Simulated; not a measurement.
## CaF2: equation of state with r2SCAN

The system is CaF2.

```
Ca F
1.0
     3.74957    0.00000    0.00000
     0.00000    3.74957    0.00000
     0.00000    0.00000    3.02289
Ca F
1 2
Cartesian
  0.0000 0.0000 1.5114
  1.8748 0.0000 0.0000
  0.0000 1.8748 0.0000
```

The cell comes from a database or a generator and needn't be the stable form of this composition.

```json
{"Program": "unnamed code", "Task": "equation of state", "Functional": "r2SCAN", "Potentials or basis": "all-electron LAPW, scalar-relativistic", "Basis error allowed": "0.002 eV/atom", "k mesh": "7 × 7 × 9", "Occupations": "fermi-dirac, width 0.05 eV", "Spin": "no spin polarisation"}
```

| Property | Result |
| --- | --- |
| Equilibrium volume | 13.58 Å³/atom |
| Bulk modulus at fixed shape and positions | 87 GPa |
| Pressure derivative of the bulk modulus | 4.6 |

Energy against volume, from the lowest point:
| volume (Å³/atom) | energy (meV/atom) |
| --- | --- |
| 13.317 | 1.39 |
| 13.600 | 0.00 |
| 13.883 | 1.79 |
| 14.167 | 6.40 |
| 14.450 | 13.56 |
| 14.733 | 22.95 |
| 15.017 | 34.34 |

All runs of the series together: 47 s on 2 threads of Arm Neoverse V1 (shared host).

Caveat: the cell was scaled at fixed shape and fractional positions, which overstates the stiffness of a crystal with free parameters, most of all of layers and chains.
